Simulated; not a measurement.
Write a Python script for the program, Python API that makes a relaxation of the ions of ScZn₃, space group Fm-3m. Settings: r2SCAN, PAW, cutoff 530 eV, 5×5×5 k-points, Fermi-Dirac smearing of 0.15 eV.

```
Sc Zn
1.0
     0.00000    3.15639    3.15639
     3.15639    0.00000    3.15639
     3.15639    3.15639    0.00000
Sc Zn
1 3
Direct
  0.00000 0.00000 0.00000
  0.25000 0.25000 0.25000
  0.75000 0.75000 0.75000
  0.50000 0.50000 0.50000
```

`sczn3.py`:
```python
"""Geometry optimisation of ScZn3 from a disturbed start."""

from collections import Counter
from dataclasses import dataclass

import dft as az
from ase import Atoms
from ase.io import write
from ase.neighborlist import neighbor_list
import matplotlib.pyplot as plt
import numpy as np
from pymatgen.core import Structure


@dataclass
class RunConfig:
    xc: str = "r2scan"
    ecut: int = 530
    smearing_width: float = 0.15


cfg = RunConfig()


def main() -> None:
    lattice = az.Lattice.of(
        [0.0, 3.156388, 3.156388],
        [3.156388, 0.0, 3.156388],
        [3.156388, 3.156388, 0.0],
    )
    sites = [
        ("Sc", [0.0, 0.0, 0.0]),
        ("Zn", [0.25, 0.25, 0.25]),
        ("Zn", [0.75, 0.75, 0.75]),
        ("Zn", [0.5, 0.5, 0.5]),
    ]
    system = az.Crystal(lattice=lattice)
    for symbol, position in sites:
        system = system.atom(symbol, position)

    model = (
        system.calculation()
        .functional(cfg.xc)
        .basis(cfg.ecut)
        .kpoints(5)
        .occupations(az.OccupationsMethod.FERMI_DIRAC, width=cfg.smearing_width)
        .relax(max_steps=30, random_displacement=True, displacement_amplitude=0.03, displacement_seed=227)
    )
    steps = []


    def collect(event):
        if event["event"] == "relax_step":
            steps.append(event["data"])


    res = model.session().plan().execute(on_event=collect)
    r = res.report
    for s in steps:
        flag = "" if s["accepted"] else "  (rejected)"
        print("step %2d  E = %.5f eV  largest force component = %.4f eV/A%s" % (s["step"], s["lagrangian_ev"], s["allowed_force_max_ev_ang"], flag))

    first, last = steps[0], steps[-1]
    symbols = [site.symbol for site in res.lattice.sites]
    print(f"energy gained {first['lagrangian_ev'] - last['lagrangian_ev']:.4f} eV in {len(steps) - 1} steps")

    relaxed = Atoms(symbols, positions=[site.position_ang for site in res.lattice.sites], cell=res.lattice.cell_ang, pbc=True)
    write("relaxed.vasp", relaxed, format="vasp")

    moved = np.linalg.norm(np.array(last["positions_ang"]) - np.array(first["positions_ang"]), axis=1)
    print("displacement by atom (A):", " ".join(f"{s}:{d:.3f}" for s, d in zip(symbols, moved)))

    final = Atoms(symbols, positions=last["positions_ang"], cell=res.lattice.cell_ang, pbc=True)
    i, j, d = neighbor_list("ijd", final, 4.5)
    print("neighbours within 1.1 times the shortest distance of each atom (A)")
    for atom in range(len(final)):
        near = [m for m in np.argsort(d) if i[m] == atom]
        shell = [m for m in near if d[m] < 1.1 * d[near[0]]]
        print(f"{symbols[atom]}{atom} ({len(shell)}):", ", ".join(f"{symbols[j[m]]} {d[m]:.3f}" for m in shell))

    fig, (top, bottom) = plt.subplots(2, 1, sharex=True, figsize=(4.5, 4))
    top.plot([s["lagrangian_ev"] - last["lagrangian_ev"] for s in steps], "o-")
    top.set_ylabel("E - E(final) (eV)")
    bottom.semilogy([max(s["allowed_force_max_ev_ang"], 1e-6) for s in steps], "s-")
    bottom.set(xlabel="step", ylabel="largest force (eV/A)")
    fig.tight_layout()
    fig.savefig("relax.png", dpi=100)

    n_atoms = len(r["lattice"]["sites"])
    print("F =", round(r["free_energy_ev"], 4), "eV for", n_atoms, "atoms")
    print("E(sigma -> 0) =", round(r["energy_sigma0_ev"], 4), "eV, TS =", round(r["entropy_ts_ev"], 5), "eV")
    print("closed by", r["closed_by"], "after", r["n_iterations"], "iterations")

    print(model.to_yaml())

    final = Structure(res.lattice.cell_ang, [s.symbol for s in res.lattice.sites], [s.position_frac for s in res.lattice.sites])
    # first shell of each atom, within 15 % of its shortest distance
    shortest = {}
    for site, neighbours in zip(final, final.get_all_neighbors(5.0)):
        for other in neighbours:
            pair = "-".join(sorted((site.specie.symbol, other.specie.symbol)))
            shortest[pair] = min(shortest.get(pair, 9e9), other.nn_distance)
    for pair, distance in sorted(shortest.items(), key=lambda item: item[1]):
        print(f"shortest {pair:6s} {distance:.4f} A")


if __name__ == "__main__":
    main()
```

```console
$ python sczn3.py
step  1  E = -12118.89403 eV  largest force component = 0.1407 eV/A
step  2  E = -12118.89835 eV  largest force component = 0.0615 eV/A
step  3  E = -12118.89930 eV  largest force component = 0.0011 eV/A
step  4  E = -12118.89930 eV  largest force component = 0.0011 eV/A
energy gained 0.0053 eV in 3 steps
displacement by atom (A): Sc:0.018 Zn:0.016 Zn:0.014 Zn:0.034
neighbours within 1.1 times the shortest distance of each atom (A)
Sc0 (8): Zn 2.733, Zn 2.733, Zn 2.734, Zn 2.734, Zn 2.734, Zn 2.734, Zn 2.734, Zn 2.734
Zn1 (8): Zn 2.733, Zn 2.733, Sc 2.733, Sc 2.734, Sc 2.734, Sc 2.734, Zn 2.734, Zn 2.734
Zn2 (8): Zn 2.733, Zn 2.733, Sc 2.733, Sc 2.734, Sc 2.734, Sc 2.734, Zn 2.734, Zn 2.734
Zn3 (8): Zn 2.733, Zn 2.733, Zn 2.733, Zn 2.733, Zn 2.734, Zn 2.734, Zn 2.734, Zn 2.734
F = -12118.8993 eV for 4 atoms
E(sigma -> 0) = -12118.8525 eV, TS = 0.09363 eV
closed by deck_thresholds after 2 iterations
crystal:
  lattice:
    - [0.0, 3.156388, 3.156388]
    - [3.156388, 0.0, 3.156388]
    - [3.156388, 3.156388, 0.0]
  atoms:
    - { symbol: Sc, position: [0.0, 0.0, 0.0] }
    - { symbol: Zn, position: [0.25, 0.25, 0.25] }
    - { symbol: Zn, position: [0.75, 0.75, 0.75] }
    - { symbol: Zn, position: [0.5, 0.5, 0.5] }
basis:
  ecutwfc: 530.0
kpoints:
  mp_grid:
    grid: [5, 5, 5]
hamiltonian:
  xc: r2scan
scf:
  occupations:
    method: fermi_dirac
    width: 0.15
relax:
  max_steps: 30
  random_displacement:
    amplitude: 0.03
    seed: 227

shortest Zn-Zn  2.7332 A
shortest Sc-Zn  2.7334 A
shortest Sc-Sc  4.4638 A
```

`relaxed.vasp`, as written:
```text
Sc Zn
 1.0000000000000000
     0.0000000000000000    3.1563880000000002    3.1563880000000002
     3.1563880000000002    0.0000000000000000    3.1563880000000002
     3.1563880000000002    3.1563880000000002    0.0000000000000000
 Sc  Zn
   1   3
Cartesian
  0.0086853194909141  0.0103181503659715  0.0154235309859499
  1.5868364907668628  1.5885603980428440  1.5936235674896859
  4.7432282235476624  4.7449373226454137  4.7499740595694133
  3.1651941751021151  3.1667413139286227  3.1714929666592897
```

Total energies depend on the potentials; only differences at equal settings carry meaning. A total without «per atom» is that of the cell as typed. No spin polarisation was allowed. For a metal this k-point mesh is coarse: on a finer one energies can move by several to tens of meV an atom and pressures by half a GPa or more, differences at one mesh by less. Energies along a relaxation are free energies. A last row that repeats the one before re-solves the same geometry more tightly. The first row is the displaced cell, and groups found at tight tolerances show what the force threshold leaves of the kick. This cell is a computed structure, which may not be the phase found in nature. Run time: 89 s on 1 thread of Arm Neoverse V2 (shared host), peak memory 0.74 GiB.

(Lines on the test bed's own set-up are left out of the output.)
